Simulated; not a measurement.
Cr:

```xyz
2
Lattice="1.1471 -2.4670 0.0000 1.1471 2.4670 0.0000 0.0000 0.0000 4.0643" Properties=species:S:1:pos:R:3 pbc="T T T"
Cr    1.1471   -1.8282    3.0482
Cr    1.1471    1.8282    1.0161
```

This isn't the form of Cr at room conditions, which is bcc.

Base run:

* Program: an electronic-structure code
* Functional: PBE
* Potentials or basis: built-in PAW
* Cutoff: 420 eV (not typed: the program's choice for these potentials)
* k mesh: 11 × 11 × 6
* Occupations: fermi-dirac, width 0.05 eV
* Spin: collinear spin, ferromagnetic start
* Starting moments: [3.0, 3.0] μB
* Fixed moment: 6 μB

Its results: pressure 63.0 GPa; site moments Cr +2.49 μB; largest force 0.665 eV/Å.

Task: After a change of settings the same cell gave: pressure 38.8 GPa; site moments Cr +1.89 μB; largest force 0.464 eV/Å. Which change was it?
A. fixed moment from 6 μB to 7.5 μB; moments at the start from [3.0, 3.0] to [3.75, 3.75]
B. fixed moment from 6 μB to 4.5 μB; moments at the start from [3.0, 3.0] to [2.25, 2.25]
C. fixed moment from 6 μB to 1.5 μB; moments at the start from [3.0, 3.0] to [0.75, 0.75]
D. fixed moment from 6 μB to 9 μB; moments at the start from [3.0, 3.0] to [4.5, 4.5]

Result: B.

Caveats: the pressure on the cell as given is tens of GPa; the total moment is fixed, so each spin has its own Fermi level; the thresholds are loose for stress.

Timing: 7 timed runs behind this (PBE single point; inputs of 2 atoms) took 4.9 to 7 s of wall time each (median 5.8 s), on 2 threads of Arm Neoverse V1. Launch command: `dft run input.yaml --threads 2 --pin off --max-ram 5632MiB --backend cpu --events-out ev --progress --plain --runs-dir out`. The hosts were shared, and the program was a development build.
